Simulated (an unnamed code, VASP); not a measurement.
## SiC214 in two plane-wave programs

Aim: how closely do two programs agree when they are given the same cell, functional and k mesh? The cell is taken from a series of runs on this material, whose earlier steps may have relaxed, scaled, displaced or heated it; both programs get it as it stands.

Main program and level: unnamed code; plane waves, with VASP 6.6.1 beside it; PBEsol.

### Step 1. Starting point

The cell holds 215 atoms: 214 C and 1 Si. Its edges and angles: a = 10.661 Å, b = 10.661 Å, c = 10.661 Å, α = 90.0°, β = 90.0°, γ = 90.0°. It derives from C (C (Fd-3m)). Nearest the centre at fractional (0.458, 0.458, 0.542): Si215 at 0.00 Å, C110 at 1.97 Å, C109 at 1.97 Å, C108 at 1.97 Å, C105 at 1.97 Å, C112 at 1.97 Å, C113 at 1.97 Å, C40 at 2.67 Å. The cell carries charge −1.

### Step 2. The unnamed code: single point, PBEsol

The unnamed code runs on its default PAW (the set named soft_2) files.

With cell and atoms fixed, the geometry can't cause a difference; cores, projectors, grids and the points listed under the comparison can.

Contents of input.yaml:

```yaml
crystal:
  lattice:
    - [10.66142552, 0.0, 0.0]
    - [0.0, 10.66142552, 0.0]
    - [0.0, 0.0, 10.66142552]
  atoms:
    - { symbol: C, position: [-0.000196806, -0.000196806, 0.166557641] }
    - { symbol: C, position: [0.000446107, 0.166762333, -0.000446107] }
    - { symbol: C, position: [0.166762333, 0.000446107, -0.000446107] }
    - { symbol: C, position: [0.166582606, 0.166582606, 0.165723448] }
    - { symbol: C, position: [0.083265694, 0.083265694, 0.249518252] }
    - { symbol: C, position: [0.08360691, 0.250132169, 0.082461304] }
    - { symbol: C, position: [0.250132169, 0.08360691, 0.082461304] }
    - { symbol: C, position: [0.249590782, 0.249590782, 0.24886371] }
    - { symbol: C, position: [6.843e-05, 6.843e-05, 0.499828867] }
    - { symbol: C, position: [-0.000101334, 0.166247864, 0.332968099] }
    - { symbol: C, position: [0.166247864, -0.000101334, 0.332968099] }
    - { symbol: C, position: [0.167531965, 0.167531965, 0.499081623] }
    - { symbol: C, position: [0.084060277, 0.084060277, 0.582801851] }
    - { symbol: C, position: [0.083151607, 0.25000292, 0.415860754] }
    - { symbol: C, position: [0.25000292, 0.083151607, 0.415860754] }
    - { symbol: C, position: [0.253282802, 0.253282802, 0.580534216] }
    - { symbol: C, position: [0.000446107, 0.000446107, 0.833237667] }
    - { symbol: C, position: [0.001090663, 0.167248887, 0.666295714] }
    - { symbol: C, position: [0.167248887, 0.001090663, 0.666295714] }
    - { symbol: C, position: [0.167680171, 0.167680171, 0.832319829] }
    - { symbol: C, position: [0.083937103, 0.083937103, 0.916062897] }
    - { symbol: C, position: [0.085083657, 0.251137434, 0.748862566] }
    - { symbol: C, position: [0.251137434, 0.085083657, 0.748862566] }
    - { symbol: C, position: [0.251137434, 0.251137434, 0.914916343] }
    - { symbol: C, position: [-0.000347851, 0.333165172, 0.165892412] }
    - { symbol: C, position: [6.843e-05, 0.500171133, -6.843e-05] }
    - { symbol: C, position: [0.167248887, 0.333704286, -0.001090663] }
    - { symbol: C, position: [0.165378109, 0.500122737, 0.165418265] }
    - { symbol: C, position: [0.082083551, 0.416542359, 0.248712843] }
    - { symbol: C, position: [0.08255768, 0.583500098, 0.082986938] }
    - { symbol: C, position: [0.249870259, 0.416805609, 0.082636391] }
    - { symbol: C, position: [0.247818865, 0.58347993, 0.248013916] }
    - { symbol: C, position: [0.000243469, 0.333395656, 0.499735564] }
    - { symbol: C, position: [-0.000698038, 0.499859563, 0.333205016] }
    - { symbol: C, position: [0.164679181, 0.333185212, 0.331153378] }
    - { symbol: C, position: [0.166381029, 0.500518042, 0.499481958] }
    - { symbol: C, position: [0.083894057, 0.417285658, 0.582714342] }
    - { symbol: C, position: [0.08269159, 0.583524985, 0.416475015] }
    - { symbol: C, position: [0.247576783, 0.41606744, 0.412839086] }
    - { symbol: C, position: [0.247576783, 0.587160914, 0.58393256] }
    - { symbol: C, position: [0.001090663, 0.333704286, 0.832751113] }
    - { symbol: C, position: [0.000243469, 0.500264436, 0.666604344] }
    - { symbol: C, position: [0.169144818, 0.335198936, 0.664801064] }
    - { symbol: C, position: [0.167531965, 0.500918377, 0.832468035] }
    - { symbol: C, position: [0.084060277, 0.417198149, 0.915939723] }
    - { symbol: C, position: [0.083151607, 0.584139246, 0.74999708] }
    - { symbol: C, position: [0.253282802, 0.419465784, 0.746717198] }
    - { symbol: C, position: [0.25000292, 0.584139246, 0.916848393] }
    - { symbol: C, position: [-0.000873415, 0.666533057, 0.166941697] }
    - { symbol: C, position: [-0.000196806, 0.833442359, 0.000196806] }
    - { symbol: C, position: [0.166247864, 0.667031901, 0.000101334] }
    - { symbol: C, position: [0.166183657, 0.833399617, 0.166600383] }
    - { symbol: C, position: [0.082388881, 0.750082664, 0.249917336] }
    - { symbol: C, position: [0.083222949, 0.916862109, 0.083137891] }
    - { symbol: C, position: [0.249633436, 0.750417464, 0.083233474] }
    - { symbol: C, position: [0.249633436, 0.916766526, 0.249582536] }
    - { symbol: C, position: [-0.000698038, 0.666794984, 0.500140437] }
    - { symbol: C, position: [-0.000873415, 0.833058303, 0.333466943] }
    - { symbol: C, position: [0.165529208, 0.667074403, 0.332925597] }
    - { symbol: C, position: [0.165378109, 0.834581735, 0.499877263] }
    - { symbol: C, position: [0.082083551, 0.751287157, 0.583457641] }
    - { symbol: C, position: [0.08255768, 0.917013062, 0.416499902] }
    - { symbol: C, position: [0.247818865, 0.751986084, 0.41652007] }
    - { symbol: C, position: [0.249870259, 0.917363609, 0.583194391] }
    - { symbol: C, position: [-0.000101334, 0.667031901, 0.833752136] }
    - { symbol: C, position: [-0.000347851, 0.834107588, 0.666834828] }
    - { symbol: C, position: [0.164679181, 0.668846622, 0.666814788] }
    - { symbol: C, position: [0.166582606, 0.834276552, 0.833417394] }
[... 15 lines left out ...]
    - { symbol: C, position: [0.499859563, -0.000698038, 0.333205016] }
    - { symbol: C, position: [0.500518042, 0.166381029, 0.499481958] }
    - { symbol: C, position: [0.417285658, 0.083894057, 0.582714342] }
    - { symbol: C, position: [0.41606744, 0.247576783, 0.412839086] }
    - { symbol: C, position: [0.583524985, 0.08269159, 0.416475015] }
    - { symbol: C, position: [0.587160914, 0.247576783, 0.58393256] }
    - { symbol: C, position: [0.333704286, 0.001090663, 0.832751113] }
    - { symbol: C, position: [0.335198936, 0.169144818, 0.664801064] }
    - { symbol: C, position: [0.500264436, 0.000243469, 0.666604344] }
    - { symbol: C, position: [0.500918377, 0.167531965, 0.832468035] }
    - { symbol: C, position: [0.417198149, 0.084060277, 0.915939723] }
    - { symbol: C, position: [0.419465784, 0.253282802, 0.746717198] }
    - { symbol: C, position: [0.584139246, 0.083151607, 0.74999708] }
    - { symbol: C, position: [0.584139246, 0.25000292, 0.916848393] }
    - { symbol: C, position: [0.3331402, 0.3331402, 0.166026079] }
    - { symbol: C, position: [0.333395656, 0.500264436, -0.000243469] }
    - { symbol: C, position: [0.500264436, 0.333395656, -0.000243469] }
    - { symbol: C, position: [0.499379855, 0.499379855, 0.16722895] }
    - { symbol: C, position: [0.416147298, 0.416147298, 0.249714927] }
    - { symbol: C, position: [0.416401021, 0.583269713, 0.08357801] }
    - { symbol: C, position: [0.583269713, 0.416401021, 0.08357801] }
    - { symbol: C, position: [0.581466707, 0.581466707, 0.252479452] }
    - { symbol: C, position: [0.333053431, 0.333053431, 0.48988391] }
    - { symbol: C, position: [0.329504964, 0.500597719, 0.330911378] }
    - { symbol: C, position: [0.500597719, 0.329504964, 0.330911378] }
    - { symbol: Si, position: [0.458330928, 0.458330928, 0.541669072] }
    - { symbol: C, position: [0.406549714, 0.583611531, 0.416388469] }
    - { symbol: C, position: [0.583611531, 0.406549714, 0.416388469] }
    - { symbol: C, position: [0.583611531, 0.583611531, 0.593450286] }
    - { symbol: C, position: [0.335198936, 0.335198936, 0.830855182] }
    - { symbol: C, position: [0.333053431, 0.51011609, 0.666946569] }
    - { symbol: C, position: [0.51011609, 0.333053431, 0.666946569] }
    - { symbol: C, position: [0.500518042, 0.500518042, 0.833618971] }
    - { symbol: C, position: [0.417285658, 0.417285658, 0.916105943] }
    - { symbol: C, position: [0.41606744, 0.587160914, 0.752423217] }
    - { symbol: C, position: [0.587160914, 0.41606744, 0.752423217] }
    - { symbol: C, position: [0.583524985, 0.583524985, 0.91730841] }
    - { symbol: C, position: [0.332526324, 0.666662215, 0.166486444] }
    - { symbol: C, position: [0.333165172, 0.834107588, 0.000347851] }
    - { symbol: C, position: [0.499859563, 0.666794984, 0.000698038] }
    - { symbol: C, position: [0.499467058, 0.832604949, 0.167395051] }
    - { symbol: C, position: [0.41574704, 0.74913289, 0.25086711] }
    - { symbol: C, position: [0.416494116, 0.9165967, 0.0834033] }
    - { symbol: C, position: [0.58296093, 0.749416424, 0.084425318] }
    - { symbol: C, position: [0.58296093, 0.915574682, 0.250583576] }
    - { symbol: C, position: [0.329504964, 0.669088622, 0.499402281] }
    - { symbol: C, position: [0.332526324, 0.833513556, 0.333337785] }
    - { symbol: C, position: [0.497200015, 0.663382279, 0.336617721] }
    - { symbol: C, position: [0.499379855, 0.83277105, 0.500620145] }
    - { symbol: C, position: [0.416147298, 0.750285073, 0.583852702] }
    - { symbol: C, position: [0.416401021, 0.91642199, 0.416730287] }
    - { symbol: C, position: [0.581466707, 0.747520548, 0.418533293] }
    - { symbol: C, position: [0.583269713, 0.91642199, 0.583598979] }
    - { symbol: C, position: [0.333185212, 0.668846622, 0.835320819] }
    - { symbol: C, position: [0.3331402, 0.833973921, 0.6668598] }
    - { symbol: C, position: [0.500597719, 0.669088622, 0.670495036] }
    - { symbol: C, position: [0.500122737, 0.834581735, 0.834621891] }
    - { symbol: C, position: [0.416542359, 0.751287157, 0.917916449] }
    - { symbol: C, position: [0.416805609, 0.917363609, 0.750129741] }
    - { symbol: C, position: [0.58347993, 0.751986084, 0.752181135] }
    - { symbol: C, position: [0.583500098, 0.917013062, 0.91744232] }
    - { symbol: C, position: [0.666533057, -0.000873415, 0.166941697] }
    - { symbol: C, position: [0.667031901, 0.166247864, 0.000101334] }
    - { symbol: C, position: [0.833442359, -0.000196806, 0.000196806] }
    - { symbol: C, position: [0.833399617, 0.166183657, 0.166600383] }
    - { symbol: C, position: [0.750082664, 0.082388881, 0.249917336] }
    - { symbol: C, position: [0.750417464, 0.249633436, 0.083233474] }
    - { symbol: C, position: [0.916862109, 0.083222949, 0.083137891] }
    - { symbol: C, position: [0.916766526, 0.249633436, 0.249582536] }
    - { symbol: C, position: [0.666794984, -0.000698038, 0.500140437] }
    - { symbol: C, position: [0.667074403, 0.165529208, 0.332925597] }
    - { symbol: C, position: [0.833058303, -0.000873415, 0.333466943] }
    - { symbol: C, position: [0.834581735, 0.165378109, 0.499877263] }
    - { symbol: C, position: [0.751287157, 0.082083551, 0.583457641] }
    - { symbol: C, position: [0.751986084, 0.247818865, 0.41652007] }
    - { symbol: C, position: [0.917013062, 0.08255768, 0.416499902] }
    - { symbol: C, position: [0.917363609, 0.249870259, 0.583194391] }
    - { symbol: C, position: [0.667031901, -0.000101334, 0.833752136] }
    - { symbol: C, position: [0.668846622, 0.164679181, 0.666814788] }
    - { symbol: C, position: [0.834107588, -0.000347851, 0.666834828] }
    - { symbol: C, position: [0.834276552, 0.166582606, 0.833417394] }
    - { symbol: C, position: [0.750481748, 0.083265694, 0.916734306] }
    - { symbol: C, position: [0.75113629, 0.249590782, 0.750409218] }
    - { symbol: C, position: [0.917538696, 0.08360691, 0.749867831] }
    - { symbol: C, position: [0.917538696, 0.250132169, 0.91639309] }
    - { symbol: C, position: [0.666662215, 0.332526324, 0.166486444] }
    - { symbol: C, position: [0.666794984, 0.499859563, 0.000698038] }
    - { symbol: C, position: [0.834107588, 0.333165172, 0.000347851] }
    - { symbol: C, position: [0.832604949, 0.499467058, 0.167395051] }
    - { symbol: C, position: [0.74913289, 0.41574704, 0.25086711] }
    - { symbol: C, position: [0.749416424, 0.58296093, 0.084425318] }
    - { symbol: C, position: [0.9165967, 0.416494116, 0.0834033] }
    - { symbol: C, position: [0.915574682, 0.58296093, 0.250583576] }
    - { symbol: C, position: [0.669088622, 0.329504964, 0.499402281] }
    - { symbol: C, position: [0.663382279, 0.497200015, 0.336617721] }
    - { symbol: C, position: [0.833513556, 0.332526324, 0.333337785] }
    - { symbol: C, position: [0.83277105, 0.499379855, 0.500620145] }
    - { symbol: C, position: [0.750285073, 0.416147298, 0.583852702] }
    - { symbol: C, position: [0.747520548, 0.581466707, 0.418533293] }
    - { symbol: C, position: [0.91642199, 0.416401021, 0.416730287] }
    - { symbol: C, position: [0.91642199, 0.583269713, 0.583598979] }
    - { symbol: C, position: [0.668846622, 0.333185212, 0.835320819] }
    - { symbol: C, position: [0.669088622, 0.500597719, 0.670495036] }
    - { symbol: C, position: [0.833973921, 0.3331402, 0.6668598] }
    - { symbol: C, position: [0.834581735, 0.500122737, 0.834621891] }
    - { symbol: C, position: [0.751287157, 0.416542359, 0.917916449] }
    - { symbol: C, position: [0.751986084, 0.58347993, 0.752181135] }
    - { symbol: C, position: [0.917363609, 0.416805609, 0.750129741] }
    - { symbol: C, position: [0.917013062, 0.583500098, 0.91744232] }
    - { symbol: C, position: [0.665527841, 0.665527841, 0.168418321] }
    - { symbol: C, position: [0.666533057, 0.833058303, 0.000873415] }
    - { symbol: C, position: [0.833058303, 0.666533057, 0.000873415] }
    - { symbol: C, position: [0.832728105, 0.832728105, 0.167271895] }
    - { symbol: C, position: [0.748985151, 0.748985151, 0.251014849] }
    - { symbol: C, position: [0.749902918, 0.916219187, 0.083780813] }
    - { symbol: C, position: [0.916219187, 0.749902918, 0.083780813] }
    - { symbol: C, position: [0.916219187, 0.916219187, 0.250097082] }
    - { symbol: C, position: [0.663382279, 0.663382279, 0.502799985] }
    - { symbol: C, position: [0.665527841, 0.831581679, 0.334472159] }
    - { symbol: C, position: [0.831581679, 0.665527841, 0.334472159] }
    - { symbol: C, position: [0.832604949, 0.832604949, 0.500532942] }
    - { symbol: C, position: [0.74913289, 0.74913289, 0.58425296] }
    - { symbol: C, position: [0.749416424, 0.915574682, 0.41703907] }
    - { symbol: C, position: [0.915574682, 0.749416424, 0.41703907] }
    - { symbol: C, position: [0.9165967, 0.9165967, 0.583505884] }
    - { symbol: C, position: [0.667074403, 0.667074403, 0.834470792] }
    - { symbol: C, position: [0.666662215, 0.833513556, 0.667473676] }
    - { symbol: C, position: [0.833513556, 0.666662215, 0.667473676] }
    - { symbol: C, position: [0.833399617, 0.833399617, 0.833816343] }
    - { symbol: C, position: [0.750082664, 0.750082664, 0.917611119] }
    - { symbol: C, position: [0.750417464, 0.916766526, 0.750366564] }
    - { symbol: C, position: [0.916766526, 0.750417464, 0.750366564] }
    - { symbol: C, position: [0.916862109, 0.916862109, 0.916777051] }
total_charge: -1
basis:
  ecutwfc: 420
  xc_grid: 2
hamiltonian:
  xc: pbesol
kpoints:
  mp_grid: { grid: [1, 1, 1] }
magnetization:
  spin_polarized: true
  initial_magnetization: 1
  spin_locking: { lock_magnetization: hard }
scf:
  occupations: { method: fermi_dirac, width: 0.01 }
  max_iter: 120
  n_extra_bands: 20
  lower_state_search: "off"
output:
  forces: true
  eigenvalues: true
  eigenstates: { localisation: true }
checkpoint:
  read: "../relax.run"
  write: "../ground.run"
  compress: false
  write_wavefunctions: true
  write_every: 100000
```

The run is started by

```console
dft run input.yaml --threads 32 --pin off --max-ram 84787MiB --backend cuda --events-out ev --progress --plain --runs-dir out --max-vram 78GiB
```

Numbers of over 12 decimals in the logs are rounded to 6 here.

The log of the run:

```text
Warning: the atoms were moved onto the symmetric positions of the space group found under crystal.symmetry.tolerance 1.0e-5 (fractional; no operation is sought that the atoms, as they stand in a round, miss by more than twice it, and no atom is moved by as much as it), and the run uses the moved positions. Before a round's move an operation carried an atom to 6.35e-5 Å from where it should land, the largest such dist
Warning: the band count 451 (scf.n_extra_bands) hosts the net moment |M| = 1.0000 μB (N_el = 861) but caps the reachable moment at 2·n_bands − N_el = 41.0000 μB, below the 646 bands that the automatic rule leaves for it — a moment growing past the seed, or the majority channel's smearing tail, pins there with fewer empty majority states than that count leaves; raise or omit scf.n_extra_bands unless the cap is intende
Warning: checkpoint.read: the run can stay near the saved state's solution: 1 site(s) moved relative to the saved geometry (max |Δs| = 2.405e-6 fractional); the SCF starts from the saved state under `checkpoint.density_extrapolation: transplant`, in force with no word given; its orbitals are not used off its sites. A run without `checkpoint.read` takes nothing of the state. A lower free energy from it at the same pos
scf.n_extra_bands = 20 over 431 filled bands (N_el = 861.0): the run solves 451 bands
Engine: dft, aarch64-unknown-linux-gnu
Pseudopotentials: kind: paw
Pseudopotential: C, paw, valence charge 4, recommended cutoff 420 eV (normal), C.paw
Pseudopotential: Si, paw, valence charge 4, recommended cutoff 420 eV (normal), Si.paw
Functional definition: PBEsol
  exchange = pbesol_x
  correlation = pbesol_c
device memory: the entry about to start is reckoned to put 7.8 GiB on a device that reports 175.7 GiB free (of which the cap on the GPU budget leaves the run 78.0 GiB)
GPU FFT provider: cuFFT
GPU libraries: cuBLAS 13.8.1, cuFFT 12.4.0, cuSOLVER 12.3.2
GPU matrix products: emulated (plane waves: as basis.precision tells), large ones in fixed point in workspaces of 1.00 GiB
Crystal: 215 atoms, lattice volume = 1211.842 Å³
Basis set: ecut = 420 eV, 23703 PW (Γ), exchange–correlation on 144×144×144 points (8 copies of the dense FFT grid, shifted against one another)
Bands: 451, of which v1, the nominal top of the filled ones, is band 431 counted from 1 (430 counted from 0)
Symmetry: 12 space group operations
Space group: R-3m (ITA 166), of the structure as read, at distance tolerance 1.1e-4 Å
Magnetic group: BNS 166.97 (UNI 1327), of the structure as read, at distance tolerance 1.1e-4 Å
k-points: 1
Non-local potential: C, projectors of the file, l = 0: 2, l = 1: 2, l = 2: 1
Non-local potential: Si, projectors of the file, l = 0: 2, l = 1: 2, l = 2: 2
[...]
preconditioner: auto → Kerker (q_TF=auto, 2.577 Å⁻¹)  [metal: Δε(μ)=0.000 eV  Ē_g=13.520 eV  σ=0.010 eV  W_gap=0.00  n_scr=364 (ndim 8)  ℏωp=31.3 eV  f_vac=0.000  D(μ)=50.00/eV (n_scr^D=436)]
spin=Collinear: Kerker preconditioning applied to the charge; magnetization (m = ρ↑ − ρ↓) channel mixes plain (no charge-response kernel on spin).
SCF iter   2: F=—  HF=-53386.965467 eV  |Δ(HF+E_count)|=   8.35e-4  Δρ=2.69e-7 (↑2.69e-7 ↓2.69e-7)  dr2=2.17e-8  dr2_m=2.61e-10  M=1.000 μB ∫|m|=1.065 μB  Hψ=4776
SCF iter   3: F=-53386.965467 eV  HF=-53386.965467 eV  |Δ(HF+E_count)|=   2.19e-9  Δρ=1.59e-7 (↑1.59e-7 ↓1.45e-7)  dr2=8.79e-9  dr2_m=7.33e-12  M=1.000 μB ∫|m|=1.065 μB  Hψ=1814
SCF 1 converged in 3 iterations: F = -53386.965467 eV  dr2 = 8.79e-9
[...]
SCF converged after 3 iterations
Magnetization: 1.0000 μB (431.0000 up, 430.0000 down)
Absolute magnetization: 1.0673 μB (∫|ρ↑−ρ↓|, with the PAW one-centre terms)
Spin contamination: 0.0008 ħ² per cell (⟨S²⟩ above its minimum at these occupations)
Per-site moments (μB) at R_I (Å): [(0.000776864, 0.634218), (0.000498642, 0.633348), (0.000498642, 0.633348), (0.00107646, 0.632632), (0.000559222, 0.634265), (0.000285757, 0.633348), (0.000285757, 0.633348), (7.890735846271425e-5, 0.632632), (0.00109947, 0
Free energy (F): -53386.965467 eV
Harris-Foulkes:  -53386.965467 eV  (|F-HF|=8.20e-9)
Internal energy: -53386.951604 eV  (E = F + TS)
E sigma→0 (E₀):  -53386.958536 eV
Entropy (-TS):   -0.013863 eV (-0.064 meV/atom)
Fermi energy:    14.511432 (↑ 15.919473, ↓ 14.511432) eV
--- Per-component energies (eV) ---
  E_band       = 3822.072856
  E_kinetic    = 19852.938062
  E_local      = -13154.376939  (includes V_loc(G=0)·N_el)
  E_nonlocal   = 5757.524692
  E_hartree    = 2907.866525
  E_xc         = -10442.258350
  E_vxc        = -12983.667948  (∫ρ·V_xc dr)
  E_paw        = -20910.201105  (= ΣΔE_a)
  E_vpaw       = -1466.082391  (= ΣTr[D̂ρ^β])
  E_aug_tail   = 0.001859  (compensation charges beyond the density's cutoff)
  E_ewald      = -37402.993416
  E_core_change = 4.547069  (= ΣΔE_core)
  E_smearing   = -0.013863  (= −TS)
  E_closure    = 0.000000  (closes the sum)
  E_deformation_potential = -21.807840  (in the stress; not in F)
  Σ components = -53386.965467   (vs F -53386.965467, Δ=0.00e0)
--- Forces (eV/Å), atoms counted from 1 ---
  atom   1  C     -0.00009668    -0.00009668    -0.00030709
  atom   2  C     -0.00018203    -0.00028908     0.00018203
  atom   3  C     -0.00028908    -0.00018203     0.00018203
  atom   4  C     -0.00054337    -0.00054337     0.00042720
  atom   5  C      0.00000559     0.00000559     0.00001942
  atom   6  C      0.00016643    -0.00037210     0.00024430
  [... 209 more lines of this table ...]
  max |Σ_I F_I| component: 7.24e-18 eV/Å
--- Band table (eV) ---
  k-point 0 ↑: bands = ["-8.2252", "-7.2312", "-7.2312", "-7.2234", "-7.2234", "-7.1478", "-7.0413", "-6.2407", "-6.2063", "-6.2063", "-6.2025", "-6.2025", "-6.2004", "-6.2004", "-6.1484", "-6.1284", 
  k-point 0 ↓: bands = ["-8.2218", "-7.2288", "-7.2288", "-7.2188", "-7.2188", "-7.1453", "-7.0345", "-6.2371", "-6.2037", "-6.2037", "-6.1996", "-6.1996", "-6.1957", "-6.1957", "-6.1458", "-6.1215",
```

The job ended after 2.2 s (1 × NVIDIA GB200 (shared by up to 2 runs) with 32 threads of Arm Neoverse V2, shared host; peak memory 1.3 GiB).

In the SCF lines HF is the Harris–Foulkes energy and dr2 the Hartree energy of the density residual, in eV; the loop may stop once dr2 is under the threshold and the program's other checks hold. Hψ counts applications of the Hamiltonian.

(Continued in part 2 of 2.)

[Lines on the potential files, build, host, timing and source positions are cut from VASP's logs without a mark.]

[Logs are printed without paths, hosts, clocks, repeated set-up lines and the standing remarks that a program may print on its own settings, such as how far it seeks lower states.]

[Hosts, paths, dates, database ids (printed as entryN), source tags and the programs' standing remarks are cut or masked in the printed files.]

[VASP runs that did not converge can be left out without a line of their own.]
